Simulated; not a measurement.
# ZnCu: do energies and stresses tell the same story?

Theory: DFT PBEsol, scalar-relativistic, plane waves, PAW.

Plane waves to 420 eV, a k mesh through Γ of 14×14×14 on the computed 2-atom cell and Gaussian smearing (0.10 eV); no spin polarisation.

Relaxed cell: Pm-3m, a = 2.908 Å, b = 2.908 Å, c = 2.908 Å, α = 90.00°, β = 90.00°, γ = 90.00°, 2 atoms in the primitive cell. Whether it is the stable form of this composition wasn't checked.

Energies at zero smearing and pressures from the stress tensor, at volumes with shape and atoms relaxed:
| V (Å³/atom) | E − E(first) (meV/atom) | P (GPa) |
| --- | --- | --- |
| 11.557 | 0.00 | 9.94 |
| 11.925 | -16.49 | 4.54 |
| 12.294 | -21.58 | 0.02 |
| 12.663 | -17.11 | -3.76 |
| 13.032 | -4.68 | -6.92 |

Task: Check P = −dE/dV between neighbouring volumes, and get the bulk modulus from the pressures alone.

Result: With 1 eV/Å³ = 160.2 GPa:
```json
{"middle V (Å³/atom)": "11.741", "−ΔE/ΔV (GPa)": "7.164", "mean P (GPa)": "7.238"}
{"middle V (Å³/atom)": "12.110", "−ΔE/ΔV (GPa)": "2.209", "mean P (GPa)": "2.277"}
{"middle V (Å³/atom)": "12.479", "−ΔE/ΔV (GPa)": "-1.939", "mean P (GPa)": "-1.873"}
{"middle V (Å³/atom)": "12.847", "−ΔE/ΔV (GPa)": "-5.402", "mean P (GPa)": "-5.343"}
```

The two differ by 0.07 GPa at most. The mean of two end pressures misses the average over a step by about ΔV² P″/12, up to 0.08 GPa here; with that taken off 0.01 GPa remains. Around V = 12.294 Å³/atom, the two neighbours give B = −V ΔP/ΔV = 12.294 × 8.30 / 0.738 = 138.3 GPa, against B0 = 137.7 GPa from the Birch–Murnaghan fit of the energies.

Wall time of the runs with 2 atoms in the input, where recorded: PBEsol single point (8 runs), 1.6 to 17 s each on one thread of Intel Xeon 6975P-C (Granite Rapids); PBEsol cell relaxation, 19 s on one thread of Arm Neoverse V1. Launch command: `dft run input.yaml --threads 1 --pin off --max-ram 2560MiB --backend cpu --events-out ev --progress --plain --runs-dir out`. The times give a sense of scale, and aren't a controlled comparison. The hosts were shared, and the program was a development build.
